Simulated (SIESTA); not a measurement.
TaRu:

```
Ta Ru
1.0
     3.05300    0.00000    0.00000
     0.00000    3.05300    0.00000
     0.00000    0.00000    3.38900
Ta Ru
1 1
Direct
  0.50000 0.50000 0.50000
  0.00000 0.00000 0.00000
```

| Property | Result |
| --- | --- |
| Program | SIESTA 5.4.2 |
| Task | single point |
| Functional | PBE |
| Potentials or basis | PseudoDojo 0.4 standard (PBE files) |
| Basis | DZP (energy shift 0.003 Ry; two zetas on semicore shells) |
| Grid cutoff | 800 Ry |
| Energy shift | 0.003 Ry |
| k mesh | 9 × 9 × 8 |
| Occupations | fermi-dirac, width 0.05 eV |
| Spin | no spin polarisation |

On this cell: pressure 5.2 GPa; largest force under 0.003 eV/Å; band gap on the k mesh none (metal or under the smearing width).

The same run follows on a disturbed copy (atoms moved at random, drawn with an rms of 0.05 Å):

```xyz
2
Lattice="3.0530 0.0000 0.0000 0.0000 3.0530 0.0000 0.0000 0.0000 3.3890" Properties=species:S:1:pos:R:3 pbc="T T T"
Ta    1.5321    1.5535    1.6426
Ru    0.0031   -0.0203   -0.0122
```

Task: What changes?

Result: The energy (extrapolated to zero smearing) moves by +6.1 meV/atom; pressure 5.5 GPa; largest force 0.408 eV/Å; band gap on the k mesh none (metal or under the smearing width).

Forces in eV/Å, atoms in the order of the input:
```
Ta  -0.017 -0.304  0.269
Ru   0.016  0.305 -0.270
```

Stress tensor (GPa, compression positive):
```
 5.53  0.01  0.00
 0.01  5.30 -0.08
 0.00 -0.08  5.82
```

Caveats: short orbitals over semicore shells can move pressures by several GPa; the basis of atomic orbitals isn't converged, which shifts pressures, moduli and gaps.

Run times: of two timed runs behind this (PBE single point; inputs of 2 atoms), the shorter needed 98 s of wall time and the longer 1.7 min, on one thread of Arm Neoverse V1. Launch command of the longer: `siesta TaRu.fdf > TaRu.out 2>&1`. The hosts were shared with other jobs.
